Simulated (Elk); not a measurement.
CdS (Greenockite):

```
Cd S
1.0
     4.15000    0.00000    0.00000
    -2.07500    3.59401    0.00000
     0.00000    0.00000    6.73700
Cd S
2 2
Direct
  0.66667 0.33333 0.50000
  0.33333 0.66667 0.00000
  0.66667 0.33333 0.87500
  0.33333 0.66667 0.37500
```

Base run:

```yaml
Program: Elk 11.2.3 (patched build)
Functional: TB-mBJ
Potentials_or_basis: APW+lo
rgkmax: 8
k_mesh: 7 × 7 × 4
Occupations: fermi-dirac, width 0.05 eV
Spin: no spin polarisation
```

Its results: band gap on the k mesh 2.77 eV, direct.

**Question.** The run is repeated on the same cell with these changes: functional from TB-mBJ to LDA. What comes out?

**Answer.** Band gap on the k mesh 0.91 eV, direct.

Caveats: some core charge leaks from the spheres; this is a model potential without an energy functional, so only levels have meaning (some runs).

Timing: of two timed runs behind this (inputs of 4 atoms), the shorter needed 23 s of wall time and the longer 2 min, on 8 threads of Intel Xeon 6975P-C (Granite Rapids). The hosts were shared, so the times are rough.
